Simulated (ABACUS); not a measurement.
# Si (Fd-3m) in ABACUS: further runs, part 2 of 2

ABACUS 3.10.1.

## (3) Relaxation of cell and atoms, PBE

Contents of INPUT:

```
INPUT_PARAMETERS
suffix              Si
calculation         cell-relax
basis_type          lcao
pseudo_dir          ./
orbital_dir         ./
symmetry            1
dft_functional      pbe
ecutwfc             100
pseudo_rcut         10
nspin               1
nbands              8
ks_solver           genelpa
smearing_method     fd
smearing_sigma      0.00367493
scf_thr             1e-07
scf_nmax            100
mixing_type         broyden
mixing_beta         0.7
cal_force           1
cal_stress          1
out_mul             1
relax_nmax          60
force_thr_ev        0.01
relax_method        cg
out_stru            1
stress_thr          0.5
```

Contents of STRU:

```
ATOMIC_SPECIES
Si 28.0850 Si.upf

NUMERICAL_ORBITAL
Si_confined-atom_7au_2s2p1d.orb

LATTICE_CONSTANT
1.8897261246

LATTICE_VECTORS
0.0000000000 2.7218511865 2.7218511865
2.7218511865 0.0000000000 2.7218511865
2.7218511865 2.7218511865 0.0000000000

ATOMIC_POSITIONS
Direct

Si
0.0
2
0.5000000000 0.5000000000 0.5000000000 1 1 1
0.7500000000 0.7500000000 0.7500000000 1 1 1
```

Contents of KPT:

```
K_POINTS
0
Gamma
7 7 7 0 0 0
```

Potentials or basis: PseudoDojo NC SR 0.5 PBE standard, DZP LCAO (the cutoffs set its grid).

Started as:

```
$ OMP_NUM_THREADS=1 mpirun -np 4 abacus > log
```

running log:

```text
ABACUS v3.10.1

               Atomic-orbital Based Ab-initio Computation at UStc

 ------------------------------------------------------------------------------------

 READING GENERAL INFORMATION
                           global_out_dir = OUT.Si/
                           global_in_card = INPUT
                               pseudo_dir = ./
                              orbital_dir = ./
                                    DSIZE = 4
                                    GSIZE = 1

 READING UNITCELL INFORMATION
                                    ntype = 1
                  lattice constant (Bohr) = 1.88973
              lattice constant (Angstrom) = 1

 READING ATOM TYPE 1
                               atom label = Si
                      L=0, number of zeta = 2
                      L=1, number of zeta = 2
                      L=2, number of zeta = 1
             number of atom for this type = 2

                        TOTAL ATOM NUMBER = 2
DIRECT COORDINATES
    atom                   x                   y                   z     mag                  vx                  vy                  vz
taud_Si1            0.5000000000        0.5000000000        0.5000000000  0.0000        0.0000000000        0.0000000000        0.0000000000
taud_Si2            0.7500000000        0.7500000000        0.7500000000  0.0000        0.0000000000        0.0000000000        0.0000000000

                          Volume (Bohr^3) = 272.157
                             Volume (A^3) = 40.3295

 Lattice vectors: (Cartesian coordinate: in unit of a_0)
                   +0            +2.72185            +2.72185
             +2.72185                  +0            +2.72185
             +2.72185            +2.72185                  +0
 Reciprocal vectors: (Cartesian coordinate: in unit of 2 pi/a_0)
            -0.183699           +0.183699           +0.183699
            +0.183699           -0.183699           +0.183699
            +0.183699           +0.183699           -0.183699
 The esolver type has been set to : ksdft_lcao

                PAO radial cut off (Bohr) = 10
[... 339 lines left out ...]

 Density error is 0.002980399744
----------------------------------------------------------
     Energy           Rydberg                 eV
----------------------------------------------------------
 E_KohnSham     -16.9116315102       -230.0945510155
 E_Harris       -16.9168815557       -230.1659815483
 E_Fermi        0.4484659171         6.1016918317
----------------------------------------------------------

[... 4 further cycles ...]
 LCAO ALGORITHM --------------- ION=   2  ELEC=   6--------------------------------

 Density error is 0.000000085340
----------------------------------------------------------
     Energy           Rydberg                 eV
----------------------------------------------------------
 E_KohnSham     -16.9116343407       -230.0945895262
 E_KS(sigma->0) -16.9116338219       -230.0945824674
 E_Harris       -16.9116341805       -230.0945873467
 E_band         0.4778933736         6.5020729175
 E_one_elec     4.6154704593         62.7966971971
 E_Hartree      1.1289500806         15.3601538531
 E_xc           -6.1285721161        -83.3835013834
 E_Ewald        -16.5274817268       -224.8679250754
 E_entropy(-TS) -0.0000010376        -0.0000141176
 E_descf        0.0000000000         0.0000000000
 E_exx          0.0000000000         0.0000000000
[... 32 lines left out ...]
 Largest gradient in stress is 15.437463 kbar.
 Threshold is 0.500000 kbar.

 Relaxation is not converged yet!
DIRECT COORDINATES
    atom                   x                   y                   z     mag                  vx                  vy                  vz
taud_Si1            0.5000000000        0.5000000000        0.5000000000  0.0000        0.0000000000        0.0000000000        0.0000000000
taud_Si2            0.7500000000        0.7500000000        0.7500000000  0.0000        0.0000000000        0.0000000000        0.0000000000

                          Volume (Bohr^3) = 278.612449
                             Volume (A^3) = 41.286056
[... 10 lines left out ...]
 -------------------------------------------
 STEP OF RELAXATION : 3
 -------------------------------------------

[... set-up of the moved cell ...]

 LCAO ALGORITHM --------------- ION=   3  ELEC=   1--------------------------------

 Density error is 0.004312154608
----------------------------------------------------------
     Energy           Rydberg                 eV
----------------------------------------------------------
 E_KohnSham     -16.9118973664       -230.0981681749
 E_Harris       -16.9042479453       -229.9940924614
 E_Fermi        0.4576951686         6.2272622396
----------------------------------------------------------

[... 5 further cycles ...]
 LCAO ALGORITHM --------------- ION=   3  ELEC=   7--------------------------------

 Density error is 0.000000007846
----------------------------------------------------------
     Energy           Rydberg                 eV
----------------------------------------------------------
 E_KohnSham     -16.9119027427       -230.0982413223
 E_KS(sigma->0) -16.9119020311       -230.0982316401
 E_Harris       -16.9119027277       -230.0982411187
 E_band         0.5541853644         7.5400787047
 E_one_elec     4.7497505554         64.6236716318
 E_Hartree      1.1121891065         15.1321091025
 E_xc           -6.1476090097        -83.6425116083
 E_Ewald        -16.6262319716       -226.2114910839
 E_entropy(-TS) -0.0000014233        -0.0000193644
 E_descf        0.0000000000         0.0000000000
 E_exx          0.0000000000         0.0000000000
[... 92 lines left out ...]
 Largest gradient in stress is 0.036899 kbar.
 Threshold is 0.500000 kbar.

 Relaxation is converged!

 --------------------------------------------
 !FINAL_ETOT_IS -230.0982413222827461 eV
 --------------------------------------------
```

What came out:

```yaml
Free_energy: -230.0982 eV
Relaxed_volume: 20.64 Å³/atom
Relaxed_cell: a = 3.879 Å, b = 3.879 Å, c = 3.879 Å, α = 60.00°, β = 60.00°, γ = 60.00°
Space_group_after_relaxing_to_0.05_Å: Fd-3m (No. 227)
Energy_gained_by_relaxing: 3.2 meV/atom
Ionic_steps: 3
Pressure_after_relaxing: 0.0 GPa
```

The path:
| step | energy change (eV) | largest force (eV/Å) | pressure (GPa) | volume (Å³) |
| --- | --- | --- | --- | --- |
| 1 | 0.0000 | 0.0000 | 2.20 | 40.33 |
| 2 | -0.0028 | 0.0000 | -1.54 | 42.03 |
| 3 | -0.0064 | 0.0000 | 0.00 | 41.29 |

Final structure:
```
Si
1.0
     0.00000    2.74320    2.74320
     2.74320    0.00000    2.74320
     2.74320    2.74320    0.00000
Si
2
Direct
  0.50000 0.50000 0.50000
  0.75000 0.75000 0.75000
```

Caveat: the atomic orbitals were generated for these runs and aren't a published set; the basis of atomic orbitals isn't converged, which shifts pressures, moduli and gaps.
